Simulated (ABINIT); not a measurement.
Runs of ABINIT 10.8.3 (patched build) on Sb. It takes space group R-3m (No. 166, trigonal). The conventional cell has a = 4.308 Å, b = 4.308 Å, c = 11.274 Å, α = 90.00°, β = 90.00°, γ = 120.00°. Sb (site symmetry 3m) has 3 Sb at 2.91 Å as nearest neighbours. 

```tsv
task	level	potentials or basis	cutoff (eV)	fine-grid cutoff	gap on the mesh (eV)	pressure (GPa)	largest force (eV/Å)
positron lifetime	LDA	JTH PAW LDA v2.0	354	707.496 eV	none	-	0.07
single point	LDA	JTH PAW LDA v2.0	354	707.496 eV	none	-	0.07
single point	PBEsol	PseudoDojo NC SR PBEsol v0.4.1 standard	980	-	none	-1.3	(a)
single point	LDA	PseudoDojo NC SR LDA v0.4.1 standard	1088	-	none	-1.2	0.06
```

Alike in all rows: no spin polarisation; cell as given; k mesh 6 × 6 × 6; smearing fermi-dirac 0.05 eV.

Q: Estimate the missing entries.

A: (a) 0.04.

Caveats: the PAW basis is incomplete for the positron (some runs).

A k mesh can miss the band edges, and the runs leave out spin-orbit coupling on Sb.

A gap of «none» marks a metal or a gap under the smearing width.

Runs at the PBE level aren't shown here.

Timing: 4 timed runs behind this (inputs of 2 atoms) needed 7.5 s to 1.7 min of wall time each, on 1 to 4 threads or MPI ranks of Arm Neoverse V1 or Intel Xeon Platinum 8259CL (Skylake/Cascade Lake). The hosts were shared with other jobs, which can slow a run.
